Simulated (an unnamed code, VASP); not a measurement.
One calculation of GeSe, two programs

The input INCAR:

```
SYSTEM = GeSe
ALGO = Normal
EDIFF = 1E-7
ENCUT = 520
GGA = PE
ISIF = 2
ISMEAR = -1
LASPH = .TRUE.
LCHARG = .FALSE.
LREAL = .FALSE.
LWAVE = .FALSE.
NBANDS = 17
NELM = 100
PREC = Accurate
SIGMA = 0.05
```

KPOINTS

```
k-points
0
G
  8 8 8
  0 0 0
```

File POSCAR:

```
GeSe
1.0
    0.0000000000      2.8635353580      2.8635353580
    2.8635353580      0.0000000000      2.8635353580
    2.8635353580      2.8635353580      0.0000000000
Se Ge
1 1
Direct
    0.5000000000      0.5000000000      0.5000000000
    0.0000000000      0.0000000000      0.0000000000
```

Contents of input.yaml:

```yaml
crystal:
  lattice:
    - [0.0, 2.863535358, 2.863535358]
    - [2.863535358, 0.0, 2.863535358]
    - [2.863535358, 2.863535358, 0.0]
  atoms:
    - { symbol: Se, position: [0.5, 0.5, 0.5] }
    - { symbol: Ge, position: [0.0, 0.0, 0.0] }
hamiltonian:
  xc: pbe
  pseudopotentials: { kind: paw }
kpoints:
  mp_grid: { grid: [8, 8, 8] }
scf:
  occupations: { method: fermi_dirac, width: 0.05 }
output:
  forces: true
  stress: true
  eigenvalues: true
```

Change from the starting cell: volume scaled by 1.06.

Alike in both runs: task single point; functional PBE; k mesh 8 × 8 × 8; occupations fermi-dirac, width 0.05 eV; no spin polarisation.

|  | VASP | unnamed code |
| --- | --- | --- |
| version | VASP 6.6.1 | unnamed code |
| potentials or method | VASP PAW PBE potentials, release 64 (Se, Ge_d) | unnamed-code PAW |
| plane-wave cutoff (eV) | 520 | 420 |
| valence electrons in the cell | 20 | 30 |

```csv
,VASP,unnamed code,unnamed code less VASP
gap on the k mesh at the Fermi level (eV),0.05,0.05,+0.002
least direct gap on the mesh (eV),0.05,0.05,+0.002
pressure (GPa),-1.8,-1.8,-0.03
```

The two sets of potentials don't hold the same shells in valence.

A k mesh can miss the band edges.

Time and hardware:

- unnamed code: 1.2 s of wall time on 1 thread of an Intel Xeon at 2.3 GHz, started by `dft run input.yaml --threads 1 --pin off --max-ram 3584MiB --backend cpu --events-out ev --progress --plain --runs-dir out`.

Each time is that of a single run on a shared host, so it is rough. A time includes anything else that the run computed. The unnamed code was a development build.
